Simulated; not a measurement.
Debugging a charge-density difference against the sublattices of YbSi, space group Cmcm (the DFT code, driven from Python).

`drho_ybsi.py`
```python
# -*- coding: utf-8 -*-
import dft
import numpy as np

SMEARING = "fermi_dirac"
SMEARING_WIDTH = 0.1
FUNCTIONAL = "LDA"
CUTOFF = 460
KMESH = (6, 6, 6)

vectors0 = np.array([
    [2.270353, -5.309113, 0.0],
    [2.270353, 5.309113, 0.0],
    [0.0, 0.0, 3.881976],
])
sites = [
    ("Yb", (0.13826, 0.86174, 0.75)),
    ("Yb", (0.86174, 0.13826, 0.25)),
    ("Si", (0.430651, 0.569349, 0.75)),
    ("Si", (0.569349, 0.430651, 0.25)),
]


def build(cell):
    crystal = dft.Crystal(lattice=dft.Lattice.of(cell))
    for symbol, position in sites:
        crystal = crystal.atom(symbol, position)
    return crystal

def solve(crystal):
    return (
        crystal.calculation()
        .occupations(SMEARING, width=SMEARING_WIDTH)
        .functional(FUNCTIONAL)
        .basis(CUTOFF, grid_basis="typed")
        .kpoints(*KMESH)
        .density()
        .run(outdir="tmp", threads=1)
    )


whole = solve(build(vectors0))
difference = whole.density().channels[0].density_e_per_ang3.copy()
binding = whole.report["free_energy_ev"]
for element in ["Yb", "Si"]:
    part = dft.Crystal(lattice=dft.Lattice.of(vectors0))
    for symbol, position in sites:
        if symbol == element:
            part = part.atom(symbol, position)
    alone = solve(part)
    difference -= alone.density().channels[0].density_e_per_ang3
    binding -= alone.report["free_energy_ev"]
    print(f"{element} sublattice: {alone.report['n_electrons']:g} electrons, {alone.report['n_iterations']} iterations")

voxel = abs(np.linalg.det(vectors0)) / difference.size
print(f"energy of the crystal less its unpolarised sublattices: {binding / len(sites):.4f} eV/atom")
print(f"net charge of the difference {difference.sum() * voxel:.5f} e, charge rearranged {0.5 * np.abs(difference).sum() * voxel:.3f} e")
print(f"extremes {difference.min():.4f} and {difference.max():.4f} e/A^3")
for (symbol, position) in sites:
    index = tuple(int(round(p * n)) % n for p, n in zip(position, difference.shape))
    print(f"  change of the pseudo-density at the grid point nearest {symbol}: {difference[index]:+.4f} e/A^3")
```

```console
$ python drho_ybsi.py
Traceback (most recent call last):
  File "drho_ybsi.py", line 42, in <module>
    whole = solve(build(vectors0))
  File "drho_ybsi.py", line 38, in solve
    .run(outdir="tmp", threads=1)
     ~~~^^^^^^^^^^^^^^^^^^^^^^^^^
TypeError: Calculation.run() got an unexpected keyword argument 'outdir'
```

What is wrong, and how is it mended?

The fault: run() has no such keyword. Mended:

```diff
--- before
+++ after
@@ -37,3 +37,3 @@
         .density()
-        .run(outdir="tmp", threads=1)
+        .run(threads=1)
     )
```

With that change:

```console
$ python drho_ybsi.py
Yb sublattice: 48 electrons, 10 iterations
Si sublattice: 8 electrons, 6 iterations
energy of the crystal less its unpolarised sublattices: -1.8717 eV/atom
net charge of the difference -0.00000 e, charge rearranged 0.756 e
extremes -0.3273 and 0.0608 e/A^3
  change of the pseudo-density at the grid point nearest Yb: -0.3273 e/A^3
  change of the pseudo-density at the grid point nearest Yb: -0.3273 e/A^3
  change of the pseudo-density at the grid point nearest Si: -0.0174 e/A^3
  change of the pseudo-density at the grid point nearest Si: -0.0174 e/A^3
```

What to keep in mind:
- Semilocal functionals put the nearly full 4f shell of Yb too close to the Fermi level.
- For a metal this k-point mesh is coarse: on a finer one energies can move by several to tens of meV an atom and pressures by half a GPa or more, differences at one mesh by less.
- Densities and potentials on the grid are those of the valence electrons, and inside the cores they hang on the potentials used.
- The structure comes from a database of computed cells and needn't be a stable or known phase.
- Charge moved counts every rearrangement, bonding and polarisation too, and is no transfer between atoms; the bare sublattices are artificial references. Values near the nuclei depend on the potentials.
- Timing: 24 s on 1 thread of Arm Neoverse V2, with other jobs on the host, peak memory 0.5 GiB.
